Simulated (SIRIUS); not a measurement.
# HRh (Fm-3m) in SIRIUS: convergence with empty bands

Aim: find how far empty bands must go before the results for HRh settle, at PBE. This setting moves, with any that are tied to it; all else stays.

All numbers are computed with SIRIUS 7.10.0; they aren't measurements. Logs are shortened: lines on timing, memory, paths and dates and some standing lists are left out, and cuts for length are marked. The log counts tension as positive stress, the text compression.

### Step 1. The crystal as given

Symmetry: Fm-3m, No. 225, cubic system. Conventional cell: a = 4.025 Å, b = 4.025 Å, c = 4.025 Å, α = 90.00°, β = 90.00°, γ = 90.00°. Rh (site symmetry m-3m) is surrounded by 6 H at 2.01 Å. Around H (site symmetry m-3m) lie 6 Rh at 2.01 Å.

The cell comes from a database or a generator and needn't be the stable form of this composition.

### Step 2. With empty bands 1

sirius.json reads:

```json
{
  "control": {
    "processing_unit": "cpu",
    "verbosity": 2,
    "num_bands_to_print": 10,
    "print_forces": true,
    "print_stress": true
  },
  "parameters": {
    "electronic_structure_method": "pseudopotential",
    "xc_functionals": ["XC_GGA_X_PBE", "XC_GGA_C_PBE"],
    "gk_cutoff": 8.0,
    "pw_cutoff": 22.6,
    "ngridk": [11, 11, 11],
    "shiftk": [0, 0, 0],
    "smearing": "gaussian",
    "smearing_width": 0.0018374661,
    "num_bands": 10,
    "num_mag_dims": 0,
    "num_dft_iter": 100,
    "energy_tol": 1e-08,
    "density_tol": 1e-06
  },
  "iterative_solver": {
    "type": "davidson",
    "min_tolerance": 1e-10
  },
  "mixer": {
    "type": "anderson",
    "beta": 0.7,
    "max_history": 8
  },
  "settings": {
    "tol_ne": 1e-10
  },
  "unit_cell": {
    "lattice_vectors": [
      [0.0, 0.707106781187, 0.707106781187],
      [0.707106781187, 0.0, 0.707106781187],
      [0.707106781187, 0.707106781187, 0.0]
    ],
    "lattice_vectors_scale": 5.3783021453,
    "atom_coordinate_units": "lattice",
    "atom_types": ["Rh", "H"],
    "atom_files": {
      "H": "H.json",
      "Rh": "Rh.json"
    },
    "atoms": {
      "Rh": [
        [0.0, 0.0, 0.0]
      ],
      "H": [
        [0.5, 0.5, 0.5]
      ]
    }
  }
}
```

Potentials or basis: JTH 2.0 PBE (PAW).

Command:

```
> upf_to_json H.GGA_PBE-JTH.UPF
> upf_to_json Rh.GGA_PBE-JTH.UPF
> OMP_NUM_THREADS=1 sirius.scf --input=sirius.json --output=out.json --task=0
```

It took 42 s on 1 thread of Arm Neoverse V2, shared host; peak memory 0.28 GiB.

Results:

```
Free energy            : -6412.7087 eV
Pressure               : 2.5 GPa
Band gap on the k mesh : none (metal or under the smearing width)
```

### Step 3. With empty bands 2

sirius.json: that of step 2 with these lines changed.

```diff
@@ -4,3 +4,3 @@
     "verbosity": 2,
-    "num_bands_to_print": 10,
+    "num_bands_to_print": 11,
     "print_forces": true,
@@ -17,3 +17,3 @@
     "smearing_width": 0.0018374661,
-    "num_bands": 10,
+    "num_bands": 11,
     "num_mag_dims": 0,
@@ -37,7 +37,6 @@
     "lattice_vectors": [
-      [0.0, 0.707106781187, 0.707106781187],
-      [0.707106781187, 0.0, 0.707106781187],
-      [0.707106781187, 0.707106781187, 0.0]
+      [0.0, 3.803033918195, 3.803033918195],
+      [3.803033918195, 0.0, 3.803033918195],
+      [3.803033918195, 3.803033918195, 0.0]
     ],
-    "lattice_vectors_scale": 5.3783021453,
     "atom_coordinate_units": "lattice",
```

Potentials or basis: JTH 2.0 PBE (PAW).

Command:

```
> upf_to_json H.GGA_PBE-JTH.UPF
> upf_to_json Rh.GGA_PBE-JTH.UPF
> OMP_NUM_THREADS=1 sirius.scf --input=sirius.json --output=out.json --task=0
```

Run time: 34 s. Hardware: 1 thread of Arm Neoverse V2, shared host; peak memory 0.28 GiB.

The run converged. Its results:

```yaml
Free_energy: -6412.7087 eV
Pressure: 2.5 GPa
Band_gap_on_the_k_mesh: none (metal or under the smearing width)
```

### Step 4. With empty bands 3

sirius.json: that of step 3 with these lines changed.

```diff
@@ -4,3 +4,3 @@
     "verbosity": 2,
-    "num_bands_to_print": 11,
+    "num_bands_to_print": 12,
     "print_forces": true,
@@ -17,3 +17,3 @@
     "smearing_width": 0.0018374661,
-    "num_bands": 11,
+    "num_bands": 12,
     "num_mag_dims": 0,
```

Command:

```
> upf_to_json H.GGA_PBE-JTH.UPF
> upf_to_json Rh.GGA_PBE-JTH.UPF
> OMP_NUM_THREADS=1 sirius.scf --input=sirius.json --output=out.json --task=0
```

Wall time 36 s (1 thread of Arm Neoverse V2, shared host); peak memory 0.28 GiB.

It converged, with:

```
Free energy            : -6412.7087 eV
Pressure               : 2.5 GPa
Band gap on the k mesh : none (metal or under the smearing width)
```

### Step 5. With empty bands 4

sirius.json: that of step 4 with these lines changed.

```diff
@@ -4,3 +4,3 @@
     "verbosity": 2,
-    "num_bands_to_print": 12,
+    "num_bands_to_print": 13,
     "print_forces": true,
@@ -17,3 +17,3 @@
     "smearing_width": 0.0018374661,
-    "num_bands": 12,
+    "num_bands": 13,
     "num_mag_dims": 0,
```

Command:

```
> upf_to_json H.GGA_PBE-JTH.UPF
> upf_to_json Rh.GGA_PBE-JTH.UPF
> OMP_NUM_THREADS=1 sirius.scf --input=sirius.json --output=out.json --task=0
```

Run time: 38 s. Hardware: 1 thread of Arm Neoverse V2, shared host; peak memory 0.28 GiB.

It converged, with:

- Free energy: -6412.7087 eV
- Pressure: 2.5 GPa
- Band gap on the k mesh: none (metal or under the smearing width)

### Step 6. With empty bands 6

sirius.json: that of step 5 with these lines changed.

```diff
@@ -4,3 +4,3 @@
     "verbosity": 2,
-    "num_bands_to_print": 13,
+    "num_bands_to_print": 15,
     "print_forces": true,
@@ -17,3 +17,3 @@
     "smearing_width": 0.0018374661,
-    "num_bands": 13,
+    "num_bands": 15,
     "num_mag_dims": 0,
```

Potentials or basis: JTH 2.0 PBE (PAW).

Command:

```
> upf_to_json H.GGA_PBE-JTH.UPF
> upf_to_json Rh.GGA_PBE-JTH.UPF
> OMP_NUM_THREADS=1 sirius.scf --input=sirius.json --output=out.json --task=0
```

Run time: 41 s. Hardware: 1 thread of Arm Neoverse V2, shared host; peak memory 0.28 GiB.

The run converged. Its results:

```yaml
Free_energy: -6412.7087 eV
Pressure: 2.5 GPa
Band_gap_on_the_k_mesh: none (metal or under the smearing width)
```

### Step 7. With empty bands 10

sirius.json: that of step 6 with these lines changed.

```diff
@@ -4,3 +4,3 @@
     "verbosity": 2,
-    "num_bands_to_print": 15,
+    "num_bands_to_print": 19,
     "print_forces": true,
@@ -17,3 +17,3 @@
     "smearing_width": 0.0018374661,
-    "num_bands": 15,
+    "num_bands": 19,
     "num_mag_dims": 0,
```

Command:

```
> upf_to_json H.GGA_PBE-JTH.UPF
> upf_to_json Rh.GGA_PBE-JTH.UPF
> OMP_NUM_THREADS=1 sirius.scf --input=sirius.json --output=out.json --task=0
```

Run time: 50 s. Hardware: 1 thread of Arm Neoverse V2, shared host; peak memory 0.29 GiB.

Results (log left out):

```yaml
Free_energy: -6412.7087 eV
Pressure: 2.5 GPa
Band_gap_on_the_k_mesh: none (metal or under the smearing width)
```

### Step 8. With empty bands 16

sirius.json: that of step 7 with these lines changed.

```diff
@@ -4,3 +4,3 @@
     "verbosity": 2,
-    "num_bands_to_print": 19,
+    "num_bands_to_print": 25,
     "print_forces": true,
@@ -17,3 +17,3 @@
     "smearing_width": 0.0018374661,
-    "num_bands": 19,
+    "num_bands": 25,
     "num_mag_dims": 0,
```

Potentials or basis: JTH 2.0 PBE (PAW).

Command:

```
> upf_to_json H.GGA_PBE-JTH.UPF
> upf_to_json Rh.GGA_PBE-JTH.UPF
> OMP_NUM_THREADS=1 sirius.scf --input=sirius.json --output=out.json --task=0
```

The program printed:

```text
[info] SIRIUS version : 7.10.0
[info] number of MPI ranks           : 1
[info] MPI grid                      : 1 1
[info] maximum number of OMP threads : 1
[fft] FFT context for density and potential
[fft] =====================================
[fft]   comm size                             : 1
[fft]   plane wave cutoff                     : 22.6
[fft]   grid size                             : 45 45 45   total : 91125
[fft]   grid limits                           : -22 22   -22 22   -22 22
[fft]   number of G-vectors within the cutoff : 10798
[fft]   local number of G-vectors             : 10798
[fft]   number of G-shells                    : 605
[fft] FFT context for coarse grid
[fft] =====================================
[fft]   comm size                             : 1
[fft]   plane wave cutoff                     : 16
[fft]   grid size                             : 30 30 30   total : 27000
[fft]   grid limits                           : -14 15   -14 15   -14 15
[fft]   number of G-vectors within the cutoff : 3816
[fft]   local number of G-vectors             : 3816
[fft]   number of G-shells                    : 238
[unit cell] lattice vectors
[unit cell]   a1 :       0.0000000000      3.8030339182      3.8030339182
[unit cell]   a2 :       3.8030339182      0.0000000000      3.8030339182
[unit cell]   a3 :       3.8030339182      3.8030339182      0.0000000000
[unit cell] reciprocal lattice vectors
[unit cell]   b1 :      -0.8260753707      0.8260753707      0.8260753707
[unit cell]   b2 :       0.8260753707     -0.8260753707      0.8260753707
[unit cell]   b3 :       0.8260753707      0.8260753707     -0.8260753707
[unit cell] unit cell volume :       110.00706859 [a.u.^3]
[unit cell] 1/sqrt(omega)    :         0.09534320
[unit cell] MT volume        :         0.00000000 ( 0.00%)
[unit cell] IT volume        :       110.00706859 (100.00%)
[unit cell] number of atom types : 2
[unit cell] type id : 0 symbol : Rh mt_radius :  14.966846 num_atoms : 1
[unit cell] type id : 1 symbol :  H mt_radius :  14.879732 num_atoms : 1
[unit cell] total number of atoms : 2
[unit cell] number of symmetry classes : 2
[unit cell] number of PAW atoms : 2
[... 480 lines left out ...]
[ground_state] === stress_kin ===
[ground_state] -27801.683388   -0.000000   -0.000000
[ground_state]    -0.000000-27801.683388    0.000000
[ground_state]    -0.000000    0.000000-27801.683388
[ground_state] === stress_har ===
[ground_state] -18431.949859   -0.000000    0.000000
[ground_state]    -0.000000-18431.949859    0.000000
[ground_state]     0.000000    0.000000-18431.949859
[ground_state] === stress_ewald ===
[ground_state] 80091.484711    0.000000    0.000000
[ground_state]     0.00000080091.484711   -0.000000
[ground_state]     0.000000   -0.00000080091.484711
[ground_state] === stress_vloc ===
[ground_state] -1652.893658   -0.000000    0.000000
[ground_state]    -0.000000-1652.893658    0.000000
[ground_state]     0.000000    0.000000-1652.893658
[ground_state] === stress_xc ===
[ground_state]  9679.754059    0.000000   -0.000000
[ground_state]     0.000000 9679.754059   -0.000000
[ground_state]    -0.000000   -0.000000 9679.754059
[ground_state] === stress_core ===
[ground_state]     0.108914    0.000000    0.000000
[ground_state]     0.000000    0.108914   -0.000000
[ground_state]     0.000000   -0.000000    0.108914
[ground_state] === stress_nonloc ===
[ground_state] -10776.374802   -0.000000    0.000000
[ground_state]    -0.000000-10776.374802    0.000000
[ground_state]     0.000000    0.000000-10776.374802
[ground_state] === stress_us ===
[ground_state] -31133.477798   -0.000000   -0.000000
[ground_state]    -0.000000-31133.477798    0.000000
[ground_state]    -0.000000    0.000000-31133.477798
[ground_state] === stress_us_nl ===
[ground_state] -41909.852600   -0.000000    0.000000
[ground_state]    -0.000000-41909.852600    0.000000
[ground_state]     0.000000    0.000000-41909.852600
[ground_state] === stress_total ===
[ground_state]   -25.031820    0.000000   -0.000000
[ground_state]     0.000000  -25.031820   -0.000000
[ground_state]    -0.000000   -0.000000  -25.031820
[ground_state] ==== total Forces in Ha/bohr =====
[ground_state] atom:    0, force:       0.0000000      0.0000000      0.0000000
[ground_state] atom:    1, force:       0.0000000      0.0000000      0.0000000
[ground_state] ==== ultrasoft contribution from Qij =====
[ground_state] atom:    0, force:       0.0000000      0.0000000      0.0000000
[ground_state] atom:    1, force:       0.0000000      0.0000000      0.0000000
[ground_state] ==== non-local contribution from Beta-projector =====
[ground_state] atom:    0, force:       0.0000000      0.0000000      0.0000000
[ground_state] atom:    1, force:       0.0000000      0.0000000      0.0000000
[ground_state] ==== contribution from local potential =====
[ground_state] atom:    0, force:       0.0000000      0.0000000      0.0000000
[ground_state] atom:    1, force:       0.0000000      0.0000000      0.0000000
[ground_state] ==== contribution from core density =====
[ground_state] atom:    0, force:       0.0000000      0.0000000      0.0000000
[ground_state] atom:    1, force:       0.0000000      0.0000000      0.0000000
[ground_state] ==== Ewald forces from ions =====
[ground_state] atom:    0, force:       0.0000000      0.0000000      0.0000000
[ground_state] atom:    1, force:       0.0000000      0.0000000      0.0000000
[~DFT_ground_state] local op. applied: 73696
[~DFT_ground_state] evp. work count: 12166.3
[~DFT_ground_state] number of iterative solver steps: 3434
```

Run time: 61 s. Hardware: 1 thread of Arm Neoverse V2, shared host; peak memory 0.29 GiB.

Results:

- Free energy: -6412.7087 eV
- Pressure: 2.5 GPa
- Band gap on the k mesh: none (metal or under the smearing width)

### Step 9. Result

```csv
empty bands,"energy less the tightest run, at zero smearing (meV/atom)",SCF cycles,CPU time (s),peak memory (GiB)
1,0.00,32,42,0.28
2,0.00,26,34,0.28
3,0.00,27,36,0.28
4,0.00,27,38,0.28
6,0.00,26,41,0.28
10,0.00,26,50,0.29
16,0.00,24,61,0.29
```

Against the tightest run, the energy stays within 1 meV/atom from 1 on. The tightest run that finished is the yardstick and may itself not be fully converged.
